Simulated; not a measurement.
A plane-wave DFT run (scalar-relativistic PAW potentials unless the input names others): input and command.

```yaml
crystal:
  lattice:
    - [3.1542063626, 0.0, 0.0]
    - [-1.5771031813, 2.7316228388, 0.0204871713]
    - [0.0, 0.0910492855, 12.1399047294]
  atoms:
    - { symbol: W, position: [0.3333333333, 0.6666666667, 0.25] }
    - { symbol: W, position: [0.6666666667, 0.3333333333, 0.75] }
    - { symbol: S, position: [0.3333333333, 0.6666666667, 0.6202873801] }
    - { symbol: S, position: [0.6666666667, 0.3333333333, 0.1202873801] }
    - { symbol: S, position: [0.3333333333, 0.6666666667, 0.8797126199] }
    - { symbol: S, position: [0.6666666667, 0.3333333333, 0.3797126199] }
basis:
  ecutwfc: 420
kpoints:
  mp_grid: { grid: [12, 11, 5] }
hamiltonian:
  xc: pbe
  dispersion: d3bj
scf:
  occupations: { method: gaussian, width: 0.05 }
  max_iter: 80
output:
  forces: true
  eigenvalues: true
  stress: true
```

```bash
dft run input.yaml --threads 1 --pin off --max-ram 2560MiB --backend cpu --events-out ev --progress --plain --runs-dir out
```

Abridged log:
```
Warning: crystal.symmetry: narrowed to the stabiliser of the k-point mesh — unitary ops 4 → 2; excluded 2 operations that carry a point of the 12×11×5 mesh (shift [0, 0, 0]) off the mesh (the run samples exactly the mesh kpoints.mp_grid names, as under crystal.symmetry.detect: false, and its converged state has the mesh's symmetry, not the crystal's; ε∞, the Born charges and the force constants of a linear response (`dielectric:` by the response, `phonons.method: dfpt`) are averaged over those of the crystal's operations that the state keeps within a tolerance, where `mesh_tensors`, `unaverage ...
Pseudopotentials: kind: paw
Pseudopotential: W, paw, valence charge 14, recommended cutoff 420 eV (normal)
Pseudopotential: S, paw, valence charge 6, recommended cutoff 420 eV (normal)
Functional definition: PBE
Crystal: 6 atoms, lattice volume = 104.593 Å³
Basis set: ecut = 420 eV, 2023 PW (Γ), exchange–correlation on 48×48×180 points (8 copies of the dense FFT grid, shifted against one another)
Bands: 32, of which v1, the nominal top of the filled ones, is band 26 counted from 1 (25 counted from 0)
Symmetry: 2 space group operations
k-points: 331 of 660
Initial density: superposition of atomic densities (neutral atoms: chi_scale 0, normalization atom), corrected by the library's trained network
Initial wavefunctions: pseudopotential atomic-orbital guess
Functional: x = pbe(κ = 0.804, μ = 0.21951497), c = pbe(β = 0.06672455)
SCF iter   1: F=—  HF=-24385.298305 eV  |F-HF|=—  |Δ(HF+E_count)|=         —  Δρ=5.14e-3  dr2=1.03e-2  ethr=1.77e-3  ⟨swp⟩=6.3  Hψ=49678  notcnv=0
SCF iter   2: F=—  HF=-24385.303785 eV  |F-HF|=—  |Δ(HF+E_count)|=   5.48e-3  Δρ=2.85e-3  dr2=2.47e-3  ethr=1.98e-5  ⟨swp⟩=2.0  Hψ=17057  notcnv=0  defer=9
SCF iter   3: F=—  HF=-24385.308159 eV  |F-HF|=—  |Δ(HF+E_count)|=   4.37e-3  Δρ=7.58e-4  dr2=3.79e-4  ethr=4.75e-6  ⟨swp⟩=2.0  Hψ=14816  notcnv=0  defer=9
SCF iter   4: F=—  HF=-24385.308383 eV  |F-HF|=—  |Δ(HF+E_count)|=   2.25e-4  Δρ=9.77e-5  dr2=1.92e-5  ethr=7.29e-7  ⟨swp⟩=2.0  Hψ=14766  notcnv=0  defer=9
SCF iter   5: F=—  HF=-24385.308446 eV  |F-HF|=—  |Δ(HF+E_count)|=   6.24e-5  Δρ=3.36e-5  dr2=1.35e-6  ethr=3.70e-8  ⟨swp⟩=2.0  Hψ=14678  notcnv=0  defer=9
SCF iter   6: F=—  HF=-24385.308446 eV  |F-HF|=—  |Δ(HF+E_count)|=   7.71e-7  Δρ=9.41e-6  dr2=1.07e-7  ethr=2.59e-9  ⟨swp⟩=2.0  Hψ=15541  notcnv=0  defer=9
SCF iter   7: F=-24385.308447 eV  HF=-24385.308447 eV  |F-HF|=3.20e-9  |Δ(HF+E_count)|=   8.37e-8  Δρ=1.53e-6  dr2=2.59e-9  ethr=1.92e-10  ⟨swp⟩=8.6  Hψ=43437  notcnv=0
SCF 1 converged in 7 iterations: F = -24385.308447 eV  dr2 = 2.59e-9
SCF converged after 7 iterations
Free energy (F): -24385.308447 eV
Harris-Foulkes:  -24385.308447 eV  (|F-HF|=3.20e-9)
Internal energy: -24385.308447 eV  (E = F + TS)
E sigma→0 (E₀):  -24385.308447 eV
Fermi energy:    12.514662 eV
  E_disp       = -2.611612  (pairwise vdW)
--- Forces (eV/Å), atoms counted from 1 ---
  atom   1  W     -0.00003916    -0.00900659     0.00015336
  atom   2  W      0.00003916     0.00900659    -0.00015336
  atom   3  S     -0.00001962     0.22318608    -0.00612347
  atom   4  S      0.00002034     0.23311345    -0.00630758
  atom   5  S     -0.00002034    -0.23311345     0.00630758
  atom   6  S      0.00001962    -0.22318608     0.00612347
--- Stress (GPa, compression-positive) ---
        0.016418       0.000222       0.000000
        0.000222       0.047186      -2.403901
        0.000000      -2.403901       0.055090
  P = ⅓ Tr σ = 0.0396 GPa (0.396 kbar)
```

One setting here is unusual or wrong in general: a mesh that breaks the symmetry (kpoints.mp_grid.grid: [12, 12, 4] → [12, 11, 5]). For this cell it did little harm to the result: the run converged in 7 SCF iterations (reference: 7) with an energy at zero smearing within 0.01 meV/atom of the reference's, pressure 0.04 GPa, largest force 0.233 eV/Å, gap on the mesh 0.88 eV. The program drops the symmetry operations that the mesh breaks, which leaves more k-points to solve, 331 here. A reference run from the same start on usual settings converged with pressure 0.04 GPa, largest force 0.233 eV/Å, gap on the mesh 0.89 eV.

The run took 66 s on 1 thread of Intel(R) Xeon(R) Platinum 8259CL CPU @ 2.50GHz (Skylake/Cascade Lake), on a shared host, peak memory 0.98 GiB.